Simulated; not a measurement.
# Ni (P6_3/mmc) in the unnamed code: notebook

Runs on Ni. Level: HSE06. Tasks: single point, equation of state.

Program: the unnamed code. These are calculated values, not measurements. Logs are shortened: lines on timing, memory, paths and dates and some standing lists are left out, and cuts for length are marked.

## (1) The crystal as given

It takes space group P6_3/mmc (No. 194, hexagonal). The conventional cell has a = 2.448 Å, b = 2.448 Å, c = 4.073 Å, α = 90.00°, β = 90.00°, γ = 120.00°. Ni (site symmetry -6m2) is surrounded by 12 Ni at 2.45 to 2.48 Å.

This isn't the form of Ni at room conditions, which is fcc.

## (2) Single point, HSE06, collinear spin, ferromagnetic start, 9.93 Å³/atom (volume scaled by 0.94)

input

```
crystal:
  lattice:
    - [2.3980492245, 0.0, 0.0]
    - [-1.1990246123, 2.076771548, 0.0]
    - [0.0, 0.0, 3.989665719]
  atoms:
    - { symbol: Ni, position: [0.6666666667, 0.3333333333, 0.75], spin: 1.0 }
    - { symbol: Ni, position: [0.3333333333, 0.6666666667, 0.25], spin: 1.0 }
hamiltonian:
  xc: hse06
  pseudopotentials: { kind: paw }
magnetization:
  spin_polarized: true
kpoints:
  mp_grid: { grid: [8, 8, 4] }
scf:
  occupations: { method: fermi_dirac, width: 0.05 }
output:
  forces: true
  stress: true
  eigenvalues: true
```

Potentials or basis: unnamed-code PAW.

The log of the run:

```text
Warning: output.stress: scf.convergence.dr2_threshold = 1e-7 eV (the SCF's general default) is looser than the 2e-10 eV advised for a printed stress (1e-10 eV for each atom of the cell: 2). What an SCF threshold leaves in a stress goes as its square root, and in the free energy as the threshold itself, and one threshold admits the most on a small cell: of the crystals measured, under no hybrid functional and no lock of the moments, on runs that ended without the residual-converged pass, on stresses that held no estimate of that error, the worst erred by over 100 MPa in a component at 1e-7 eV an atom and by under 5 at 1e-10. Set scf.convergence.dr2_threshold to 2e-10 eV or tighter. The threshold is an SCF's pass mark: one that does not reach it within its budget of iterations ends unconverged, or closes short of it on a stop that the run arms, and scf.convergence.dr2_threshold's page says what that costs each kind of run
Warning: output.stress: scf.exx.energy_threshold = 1e-6 eV is looser than the 2e-8 eV advised for a stress under a hybrid functional (1e-8 eV for each atom of the cell: 2). Every SCF of the exchange loop can meet its threshold on dr2 while the loop round them stops early: no threshold on dr2 bounds what that leaves in the stress. Set scf.exx.energy_threshold to 2e-8 eV or tighter. The threshold is the loop's pass mark: a loop that does not reach it within its budget of cycles ends unconverged, and scf.exx.energy_threshold's page has the law
GPUs: using 1 of 1 available (devices: 1).
Engine: dft, x86_64-unknown-linux-gnu
Pseudopotentials: kind: paw
Pseudopotential: Ni, paw, valence charge 18, recommended cutoff 420 eV (normal), Ni.paw
Functional definition: HSE06
  parameter a = 0.25
  parameter omega = 0.11/bohr
  exchange = pbe_x - a*pbe_x_sr(omega) + a*exact_x_sr(omega)
  correlation = pbe_c
device memory: the entry about to start is reckoned to put 0.8 GiB on a device that reports 45.4 GiB free (of which the cap on the GPU budget leaves the run 18.0 GiB)
GPU FFT provider: cuFFT
GPU libraries: cuBLAS 13.8.2, cuFFT 12.4.0, cuSOLVER 12.3.4
Crystal: 2 atoms, lattice volume = 19.869 Å³
Basis set: ecut = 420 eV, 379 PW (Γ), exchange–correlation on 36×36×54 points (8 copies of the dense FFT grid, shifted against one another)
Bands: 23, of which v1, the nominal top of the filled ones, is band 18 counted from 1 (17 counted from 0)
Symmetry: 24 space group operations
Space group: P63/mmc (ITA 194), of the structure as read, at distance tolerance 2.7e-5 Å
Magnetic group: BNS 194.263 (UNI 1493), of the structure as read, at distance tolerance 2.7e-5 Å
k-points: 30 of 256
Non-local potential: Ni, projectors of the file, l = 0: 3, l = 1: 2, l = 2: 3, l = 3: 1
PAW form: soft (Blöchl's): semilocal exchange-correlation on the pseudo side does not see the compensation charge
PAW frozen core: Ni, regenerated for the run's functional, and the local potential with it (the file was generated under x = pbe(κ = 0.804, μ = 0.2195149727645171), c = pbe(β = 0.06672455060314922))
PAW one-centre angular grid: Ni, 590 points (default); XC on 96 Gauss nodes
Initial density: superposition of atomic densities (chi_scale 0.1, normalization cell)
Starting moments: Σ|m| = 2 μB on 2 of 2 sites
Initial wavefunctions: pseudopotential atomic-orbital guess
GPU buffer pool allocated for 8748 grid points (all kernels)
GPU transforms: local potential and band sums: pruned to the plane-wave sphere, on 18×18×27
Functional: x = pbe(κ = 0.804, μ = 0.2195149727645171), c = pbe(β = 0.06672455060314922), warm-up for x = pbe(κ = 0.804, μ = 0.2195149727645171) + 0.25 (exact − pbe) at short range (hse, ω = 0.20786987370883472 Å⁻¹), c = pbe(β = 0.06672455060314922); HSE06 as pw.x's `hse` composes it (authors' and Libxc's form: `xc: wpbeh`)
iter 1 solved again at ethr=3.07e-5 eV; its pass at ethr=1.00e-1 eV (dr2=1.11e-2 eV) is discarded
SCF iter   1: F=—  HF=-11679.209569 eV  |F-HF|=—  |Δ(HF+E_count)|=         —  Δρ=2.38e-2 (↑1.92e-2 ↓2.38e-2)  dr2=1.28e-2  dr2_m=7.55e-2  M=1.441 μB ∫|m|=1.502 μB  β_m=0.30  ethr=3.07e-5  ⟨swp⟩=6.9  Hψ=9689  notcnv=0
preconditioner: auto → none  [metal: Δε(μ)=0.013 eV  Ē_g=10.922 eV  σ=0.050 eV  W_gap=0.07  n_scr=2 (ndim 8)  ℏωp=37.3 eV  f_vac=0.000  D(μ)=4.15/eV (n_scr^D=84)  sad-step TF]
SCF iter   2: F=—  HF=-11679.230632 eV  |F-HF|=—  |Δ(HF+E_count)|=   2.11e-2  Δρ=2.40e-2 (↑1.51e-2 ↓2.40e-2)  dr2=1.65e-2  dr2_m=6.29e-2  M=1.365 μB ∫|m|=1.456 μB  β_m=0.30  ethr=3.07e-5  ⟨swp⟩=3.0  Hψ=3143  notcnv=0
SCF iter   3: F=—  HF=-11679.244588 eV  |F-HF|=—  |Δ(HF+E_count)|=   1.40e-2  Δρ=1.91e-2 (↑1.28e-2 ↓1.91e-2)  dr2=7.75e-3  dr2_m=4.30e-2  M=1.324 μB ∫|m|=1.435 μB  β_m=0.30  ethr=3.07e-5  ⟨swp⟩=2.5  Hψ=2833  notcnv=0
iter 4 solved again at ethr=9.19e-7 eV; its pass at ethr=2.15e-5 eV (dr2=3.31e-4 eV) is discarded
SCF iter   4: F=—  HF=-11679.256553 eV  |F-HF|=—  |Δ(HF+E_count)|=   1.20e-2  Δρ=1.37e-2 (↑1.23e-2 ↓1.37e-2)  dr2=3.04e-4  dr2_m=3.06e-2  M=1.287 μB ∫|m|=1.415 μB  β_m=0.30  ethr=9.19e-7  ⟨swp⟩=2.0  Hψ=6167  notcnv=0
SCF iter   5: F=—  HF=-11679.262777 eV  |F-HF|=—  |Δ(HF+E_count)|=   6.22e-3  Δρ=1.21e-2 (↑9.33e-3 ↓1.21e-2)  dr2=1.12e-3  dr2_m=2.07e-2  M=1.262 μB ∫|m|=1.401 μB  β_m=0.30  ethr=8.46e-7  ⟨swp⟩=3.2  Hψ=3288  notcnv=0
SCF iter   6: F=—  HF=-11679.266281 eV  |F-HF|=—  |Δ(HF+E_count)|=   3.50e-3  Δρ=1.03e-2 (↑6.90e-3 ↓1.03e-2)  dr2=1.78e-3  dr2_m=1.33e-2  M=1.244 μB ∫|m|=1.391 μB  β_m=0.30  ethr=8.46e-7  ⟨swp⟩=2.3  Hψ=2531  notcnv=0
SCF iter   7: F=—  HF=-11679.268554 eV  |F-HF|=—  |Δ(HF+E_count)|=   2.27e-3  Δρ=8.64e-3 (↑5.11e-3 ↓8.64e-3)  dr2=1.97e-3  dr2_m=8.37e-3  M=1.232 μB ∫|m|=1.384 μB  β_m=0.30  ethr=8.46e-7  ⟨swp⟩=2.0  Hψ=2509  notcnv=0
[... 86 lines left out ...]
GPU FFT provider: cuFFT
GPU libraries: cuBLAS 13.8.2, cuFFT 12.4.0, cuSOLVER 12.3.4
GPU buffer pool allocated for 8748 grid points (all kernels)
GPU transforms: local potential and band sums: pruned to the plane-wave sphere, on 18×18×27
Exchange kernel: α = 0.2500, screened, ω = 0.2079 Å⁻¹, Wigner–Seitz truncation, v(0) = 1040.4616 eV·Å³, q-mesh 8×8×4, nearest image of the exchange supercell L = 15.96 Å, pair-density grid 12×12×18, without the augmentation charges, whose exchange is taken in its separable form by FFT convolution over the k-point mesh (sized by the pseudopotential files, 15×15×27 at the most), smooth part of the exact exchange by density-matrix convolution in up to 1.61 GiB of GPU memory as planned if the GPU has room (build and FFT work areas not counted)
Frozen-core exchange: fock
SCF iter   1: F=—  HF=-11675.150517 eV  |F-HF|=—  |Δ(HF+E_count)|=         —  Δρ=5.46e-6 (↑6.79e-7 ↓5.46e-6)  dr2=2.96e-9  dr2_m=1.56e-9  M=1.562 μB ∫|m|=2.028 μB  β_m=0.30  ethr=2.04e-9  ⟨swp⟩=2.7  Hψ=2861  notcnv=0
preconditioner: auto → none  [metal: Δε(μ)=0.055 eV  Ē_g=13.213 eV  σ=0.050 eV  W_gap=0.27  n_scr=2 (ndim 8)  ℏωp=37.3 eV  f_vac=0.000  D(μ)=0.86/eV (n_scr^D=2)]
SCF iter   2: F=—  HF=-11675.150518 eV  |F-HF|=—  |Δ(HF+E_count)|=   5.68e-7  Δρ=4.17e-6 (↑1.85e-6 ↓4.17e-6)  dr2=4.36e-10  dr2_m=1.51e-9  M=1.562 μB ∫|m|=2.028 μB  β_m=0.44  ethr=6.25e-12  ⟨swp⟩=3.9  Hψ=3947  notcnv=0
SCF iter   3: F=—  HF=-11675.150518 eV  |F-HF|=—  |Δ(HF+E_count)|=   3.31e-8  Δρ=2.29e-6 (↑1.54e-6 ↓2.29e-6)  dr2=8.94e-11  dr2_m=5.87e-10  M=1.562 μB ∫|m|=2.028 μB  β_m=0.72  ethr=1.08e-12 (applied; sched 1.00e-12)  ⟨swp⟩=2.7  Hψ=2744  notcnv=0
SCF iter   4: F=-11675.150518 eV  HF=-11675.150518 eV  |F-HF|=2.98e-10  |Δ(HF+E_count)|=  2.87e-10  Δρ=1.18e-6 (↑5.00e-7 ↓1.18e-6)  dr2=2.88e-10  dr2_m=2.53e-11  M=1.562 μB ∫|m|=2.028 μB  ethr=1.12e-12 (applied; sched 1.00e-12)  ⟨swp⟩=3.1  Hψ=2964  notcnv=0
SCF 5 converged in 4 iterations: F = -11675.150518 eV  dr2 = 2.88e-10
  Residual-converged pass: ⟨swp⟩=2.8  Hψ=2765  notcnv=0  max |occ|·‖R‖ = 5.1e-7 eV (tolerance 5.2e-7 eV)  dr2=2.86e-10  dr2_m=2.65e-11  dr2_onsite=9.71e-11  max |Δocc| = 1.7e-13
hybrid outer 4: dexx = +5.760e-9 eV, tail = 7.71e-9 eV, Δε = 6.26e-4 eV (about 2.08e-4 eV left of the loop's levels), ΔF = 7.40e-17 eV/Å (tail 2.46e-17)
at 8 of the mixer's solves, all of them in the SCFs whose states led to this one, it left a direction of its history that read negative out of its fit and stepped the other way along it
this state was not tested for a lower state beside it, because the functional holds exact exchange (a hybrid, or Hartree-Fock), whose exchange loop this test does not read (fock_operator); the stability check (scf.self_checks: high) cannot read this state: a pseudopotential is PAW: the check reads norm-conserving sets alone
hybrid SCF converged: 4 outer / 43 inner (+15 warm-up), last move |dexx| = 5.76e-9 eV, tail = 7.71e-9 eV
Magnetization: 1.5622 μB (18.7811 up, 17.2189 down)
Absolute magnetization: 2.0293 μB (∫|ρ↑−ρ↓|, with the PAW one-centre terms)
Spin contamination: 0.0933 ħ² per cell (⟨S²⟩ above its minimum at these occupations)
Per-site moments (μB) at R_I (Å): [(0.8662765654580178, 0.9891953051199267), (0.8662765654580182, 0.9891953051199267)]
Free energy (F): -11675.150517 eV
Frozen-core exchange: fock
Harris-Foulkes:  -11675.150517 eV  (|F-HF|=2.98e-10)
Internal energy: -11675.143443 eV  (E = F + TS)
E sigma→0 (E₀):  -11675.146980 eV
Entropy (-TS):   -0.007074 eV (-3.537 meV/atom)
Fermi energy:    20.255231 eV
--- Per-component energies (eV) ---
  E_band       = -607.940865
  E_kinetic    = 571.034134
  E_local      = -6600.458784  (includes V_loc(G=0)·N_el)
  E_nonlocal   = 1283.838343
  E_hartree    = 2775.786405
  E_xc         = -137.771888
  E_vxc        = -175.908585  (∫ρ·V_xc dr)
  E_exx        = -192.273101  (= α·E_x^exact, valence–valence)
  E_paw        = -3107.042685  (= ΣΔE_a)
  E_vpaw       = -853.471989  (= ΣTr[D̂ρ^β])
  E_aug_tail   = 0.001118  (compensation charges beyond the density's cutoff)
  E_ewald      = -6267.824446
  E_core_change = -0.432539  (= ΣΔE_core)
  E_smearing   = -0.007074  (= −TS)
  E_closure    = -0.000000  (closes the sum)
  Σ components = -11675.150517   (vs F -11675.150517, Δ=-1.82e-12)
--- Forces (eV/Å), atoms counted from 1 ---
  atom   1  Ni     0.00000000    -0.00000000     0.00000000
  atom   2  Ni    -0.00000000     0.00000000     0.00000000
  max |Σ_I F_I| component: 1.85e-17 eV/Å
--- Stress (GPa, compression-positive) ---
       28.872834       0.000000       0.000000
       -0.000000      28.872834       0.000000
        0.000000       0.000000      21.686133
  P = ⅓ Tr σ = 26.4773 GPa (264.773 kbar)
--- Band table (eV; the first three rows and the last of 60) ---
  k-point 0 ↑: bands = ["-89.9878", "-89.9358", "-49.4853", "-49.1667", "-48.4121", "-48.4121", "-48.3616", "-48.3616", "9.3148", "12.5763", "14.7421", "15.9520", "15.9520", "16.2608", "16.2608", "16.5260", "16.5260", "17.7483", "17.7483", "19.2103", "26.5528", "44.8014", "47.2519"]
  k-point 1 ↑: bands = ["-89.9802", "-89.9435", "-49.4384", "-49.2135", "-48.4046", "-48.4046", "-48.3689", "-48.3689", "10.0191", "12.5754", "14.6229", "15.8359", "15.8359", "16.1110", "16.1110", "16.8488", "16.8657", "16.8657", "17.6733", "17.6733", "29.9600", "42.5638", "45.0516"]
  k-point 2 ↑: bands = ["-89.9618", "-89.9618", "-49.3257", "-49.3257", "-48.3864", "-48.3864", "-48.3864", "-48.3864", "11.7447", "11.7447", "14.7076", "14.7076", "15.8749", "15.8749", "15.8749", "15.8749", "17.3682", "17.3682", "17.3682", "17.3682", "36.0412", "36.0412", "45.5690"]
  k-point 29 ↓: bands = ["-88.4260", "-88.4260", "-47.3355", "-47.3355", "-47.2184", "-47.2184", "-47.1135", "-47.1135", "14.9014", "14.9014", "16.0036", "16.0036", "16.6584", "16.6584", "18.0724", "18.0724", "21.9597", "21.9597", "25.8217", "25.8217", "29.2613", "29.2613", "32.6294"]
```

Run time: 43 s. Hardware: 1 × NVIDIA H100 80GB HBM3 with 2 threads of AMD EPYC 7R13 (Zen 3), shared host; peak memory 1.7 GiB.

Results:

```
Free energy            : -11675.1505 eV
Pressure               : 26.5 GPa
Band gap on the k mesh : none (metal or under the smearing width)
Net moment             : 1.56 μB per cell
Absolute moment        : 2.03 μB per cell
Site moments           : Ni +0.87 μB
```

Caveat: the k mesh is coarse (spacing up to 0.39 Å⁻¹), so the values aren't converged, least of all with exact exchange; the magnetic or orbital state may not be the lowest; the pressure holds a Pulay correction of +0.5 GPa for the finite cutoff; the PAW data sets come from PBE, with cores solved anew for the run's functional, which leaves a small shift of forces and pressure; the thresholds are loose for stress.

## (3) Single point, HSE06, collinear spin, ferromagnetic start, 10.15 Å³/atom (volume scaled by 0.96)

Changes to input since step 2:

```diff
@@ -2,5 +2,5 @@
   lattice:
-    - [2.3980492245, 0.0, 0.0]
-    - [-1.1990246123, 2.076771548, 0.0]
-    - [0.0, 0.0, 3.989665719]
+    - [2.4149374515, 0.0, 0.0]
+    - [-1.2074687258, 2.0913971816, 0.0]
+    - [0.0, 0.0, 4.0177628822]
   atoms:
@@ -21 +21,5 @@
   eigenvalues: true
+  write_density: true
+  write_potential: true
+  elf: true
+  volumetric_format: npy
```

Potentials or basis: unnamed-code PAW.

It took 65 s on 1 × NVIDIA H100 80GB HBM3 with 2 threads of AMD EPYC 7R13 (Zen 3), shared host; peak memory 1.7 GiB.

Results (log left out):

- Free energy: -11675.2131 eV
- Pressure: 21.0 GPa
- Band gap on the k mesh: none (metal or under the smearing width)
- Net moment: 1.56 μB per cell
- Absolute moment: 2.04 μB per cell
- Site moments: Ni +0.87 μB

Caveat: the k mesh is coarse (spacing up to 0.39 Å⁻¹), so the values aren't converged, least of all with exact exchange; the magnetic or orbital state may not be the lowest; the pressure holds a Pulay correction of +0.5 GPa for the finite cutoff; the PAW data sets come from PBE, with cores solved anew for the run's functional, which leaves a small shift of forces and pressure; the thresholds are loose for stress.

## (4) Single point, HSE06, collinear spin, ferromagnetic start, 10.36 Å³/atom (volume scaled by 0.98)

Changes to input since step 3:

```diff
@@ -2,5 +2,5 @@
   lattice:
-    - [2.4149374515, 0.0, 0.0]
-    - [-1.2074687258, 2.0913971816, 0.0]
-    - [0.0, 0.0, 4.0177628822]
+    - [2.4315927189, 0.0, 0.0]
+    - [-1.2157963594, 2.1058210663, 0.0]
+    - [0.0, 0.0, 4.0454724674]
   atoms:
@@ -21,5 +21 @@
   eigenvalues: true
-  write_density: true
-  write_potential: true
-  elf: true
-  volumetric_format: npy
```

It took 63 s on 1 × NVIDIA H100 80GB HBM3 with 2 threads of AMD EPYC 7R13 (Zen 3), shared host; peak memory 1.7 GiB.

It converged, with:

| Item | Value |
| --- | --- |
| Free energy | -11675.2622 eV |
| Pressure | 16.2 GPa |
| Band gap on the k mesh | none (metal or under the smearing width) |
| Net moment | 1.56 μB per cell |
| Absolute moment | 2.04 μB per cell |
| Site moments | Ni +0.87 μB |

Caveat: the k mesh is coarse (spacing up to 0.39 Å⁻¹), so the values aren't converged, least of all with exact exchange; the magnetic or orbital state may not be the lowest; the pressure holds a Pulay correction of +0.5 GPa for the finite cutoff; the PAW data sets come from PBE, with cores solved anew for the run's functional, which leaves a small shift of forces and pressure; the thresholds are loose for stress.

## (5) Single point, HSE06, collinear spin, ferromagnetic start, 10.57 Å³/atom

Changes to input since step 4:

```diff
@@ -2,5 +2,5 @@
   lattice:
-    - [2.4315927189, 0.0, 0.0]
-    - [-1.2157963594, 2.1058210663, 0.0]
-    - [0.0, 0.0, 4.0454724674]
+    - [2.4480228978, 0.0, 0.0]
+    - [-1.2240114489, 2.1200500186, 0.0]
+    - [0.0, 0.0, 4.07280757]
   atoms:
```

Wall time 89 s (1 × NVIDIA H100 80GB HBM3 with 2 threads of AMD EPYC 7R13 (Zen 3), shared host); peak memory 1.7 GiB.

Results (log left out):

* Free energy: -11675.3067 eV
* Pressure: 15.4 GPa
* Band gap on the k mesh: none (metal or under the smearing width)
* Net moment: 1.56 μB per cell
* Absolute moment: 2.04 μB per cell
* Site moments: Ni +0.86 μB

Caveat: the k mesh is coarse (spacing up to 0.39 Å⁻¹), so the values aren't converged, least of all with exact exchange; the magnetic or orbital state may not be the lowest; the pressure holds a Pulay correction of +0.5 GPa for the finite cutoff; the PAW data sets come from PBE, with cores solved anew for the run's functional, which leaves a small shift of forces and pressure; the thresholds are loose for stress.

## (6) Single point, HSE06, collinear spin, ferromagnetic start, 10.78 Å³/atom (volume scaled by 1.02)

Changes to input since step 5:

```diff
@@ -2,5 +2,5 @@
   lattice:
-    - [2.4480228978, 0.0, 0.0]
-    - [-1.2240114489, 2.1200500186, 0.0]
-    - [0.0, 0.0, 4.07280757]
+    - [2.4642354424, 0.0, 0.0]
+    - [-1.2321177212, 2.1340904941, 0.0]
+    - [0.0, 0.0, 4.0997805916]
   atoms:
```

Potentials or basis: unnamed-code PAW.

Wall time 1.8 min (1 × NVIDIA H100 80GB HBM3 with 2 threads of AMD EPYC 7R13 (Zen 3), shared host); peak memory 1.8 GiB.

It converged, with:

```
Free energy            : -11675.3430 eV
Pressure               : 11.9 GPa
Band gap on the k mesh : none (metal or under the smearing width)
Net moment             : 1.57 μB per cell
Absolute moment        : 2.05 μB per cell
Site moments           : Ni +0.87 μB
```

Caveat: the k mesh is coarse (spacing up to 0.38 Å⁻¹), so the values aren't converged, least of all with exact exchange; the magnetic or orbital state may not be the lowest; the pressure holds a Pulay correction of +0.5 GPa for the finite cutoff; the PAW data sets come from PBE, with cores solved anew for the run's functional, which leaves a small shift of forces and pressure; the thresholds are loose for stress.

## (7) Single point, HSE06, collinear spin, ferromagnetic start, 10.99 Å³/atom (volume scaled by 1.04)

Changes to input since step 6:

```diff
@@ -2,5 +2,5 @@
   lattice:
-    - [2.4642354424, 0.0, 0.0]
-    - [-1.2321177212, 2.1340904941, 0.0]
-    - [0.0, 0.0, 4.0997805916]
+    - [2.4802374197, 0.0, 0.0]
+    - [-1.2401187098, 2.1479486129, 0.0]
+    - [0.0, 0.0, 4.1264032895]
   atoms:
```

Run time: 1.9 min. Hardware: 1 × NVIDIA H100 80GB HBM3 with 2 threads of AMD EPYC 7R13 (Zen 3), shared host; peak memory 1.8 GiB.

The run converged. Its results:

| Item | Value |
| --- | --- |
| Free energy | -11675.3699 eV |
| Pressure | 8.4 GPa |
| Band gap on the k mesh | none (metal or under the smearing width) |
| Net moment | 1.58 μB per cell |
| Absolute moment | 2.07 μB per cell |
| Site moments | Ni +0.87 μB |

Caveat: the k mesh is coarse (spacing up to 0.38 Å⁻¹), so the values aren't converged, least of all with exact exchange; the magnetic or orbital state may not be the lowest; the pressure holds a Pulay correction of +0.5 GPa for the finite cutoff; the PAW data sets come from PBE, with cores solved anew for the run's functional, which leaves a small shift of forces and pressure; the thresholds are loose for stress.

## (8) Equation of state, HSE06, collinear spin, ferromagnetic start

Potentials or basis: unnamed-code PAW.

No new run: the results of the series are fitted here.

What came out:

```yaml
Equilibrium_volume: "11.88 Å³/atom (rough: see the caveat)"
Bulk_modulus_at_fixed_shape_and_positions: 107 GPa (rough)
```

Energy against volume, from the lowest point:
```csv
volume (Å³/atom),energy (meV/atom)
9.935,109.67
10.146,78.37
10.357,53.83
10.569,31.56
10.780,13.44
10.992,0.00
```

Caveat: the k mesh is coarse (spacing up to 0.39 Å⁻¹), so the values aren't converged, least of all with exact exchange; the magnetic or orbital state may not be the lowest; the fit is doubtful: noisy points or a state that changes with volume; the minimum lies near or beyond the end of the volumes run; the cell was scaled at fixed shape and fractional positions, which overstates the stiffness of a crystal with free parameters, most of all of layers and chains; the PAW data sets were made with another functional, which shifts forces and pressure a little.
